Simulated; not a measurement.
# Pt: the effect of functional

Crystal: Pt.

```
Pt
1.0
    -1.61529    1.61529    1.61529
     1.61529   -1.61529    1.61529
     1.61529    1.61529   -1.61529
Pt
1
Direct
  0.00000 0.00000 0.00000
```

This isn't the form of Pt at room conditions, which is fcc.

The cell isn't the ideal one: volume scaled by 1.06.

Alike in all runs:

| Item | Value |
| --- | --- |
| Program | unnamed code |
| Task | single point |
| Potentials or basis | all-electron LAPW, scalar-relativistic |
| Cutoff | 265 eV (chosen from the basis error) |
| Basis error allowed | 0.001 eV/atom |
| k mesh | 12 × 12 × 12 |
| Occupations | fermi-dirac, width 0.05 eV |
| Spin | no spin polarisation |

**Question.** One run gave: pressure -21.8 GPa. Which functional did it use?
A. LDA
B. PBEsol
C. r2SCAN

**Answer.** B.

```csv
functional,pressure (GPa)
LDA,-26.3
PBEsol,-21.8
r2SCAN,-17.8
```

Cost: 3 timed runs behind this took 9.8 to 16 s of wall time each, on one thread of Arm Neoverse N1 or Arm Neoverse V2. The hosts were shared, and the program was a development build.
